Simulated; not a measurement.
LiNbO$_{3}$ (R-3c)

Level of theory: DFT PBE, scalar-relativistic, plane waves, PAW.

Cutoff 420 eV; k points 6×6×6 on the computed 10-atom cell (Γ-centred); Gaussian smearing, width 0.02 eV; no spin polarisation.

The structure is relaxed at this level of theory with its symmetry kept. This form isn't the usual stable structure of the compound.

```xyz
10
Lattice="2.6112 1.5076 4.5978 -2.6112 1.5076 4.5978 0.0000 -3.0151 4.5978" Properties=species:S:1:pos:R:3 pbc="T T T"
Li    0.0000    0.0000    3.4483
Li    0.0000    0.0000   10.3450
Nb    0.0000    0.0000    0.0000
Nb    0.0000    0.0000    6.8967
O    -0.6251   -1.5076    5.7472
O     1.6181    0.2124    5.7472
O    -0.9930    1.2951    5.7472
O    -1.6181   -0.2124    8.0461
O     0.6251    1.5076    8.0461
O     0.9930   -1.2951    8.0461
```

| Quantity | Value |
| --- | --- |
| Space group | R-3c (No. 167) |
| Volume per atom | 73.3 bohr³ |
| Formation energy from the elements' standard states (uncorrected) | -2.543 eV/atom |
| Kohn–Sham band gap | 2.51 eV, indirect from (0.000, 0.151, -0.151) to F |
| Löwdin character of the top 1 eV of the valence band | O 2p 95 % |
| Löwdin character of the lowest 1 eV of the conduction band | Nb 4d 83 %, O 2p 15 % |
| Electron masses at the edge by Cartesian direction of the standard setting (m_e; degenerate bands sorted by energy; no spin-orbit coupling) | x: 0.81; y: 0.61; z: 0.47 |
| Hole masses at the edge by Cartesian direction of the standard setting (m_e; degenerate bands sorted by energy; no spin-orbit coupling) | x: 1.6; y: 1.9; z: 2.1 |
| Bulk modulus | 144 GPa |
| Its pressure derivative | 4.9 |
| Electronic dielectric constant xx, yy, zz of the standard setting (independent particles) | 6.4, 6.4, 6.9 |
| Bader charges (e) | Li (2 in the cell) 0.90, Nb (2 in the cell) 2.79, O (6 in the cell) -1.23 |

Cost: 12 runs of about 22 core-minutes in all, on Arm Neoverse N1 (shared hosts).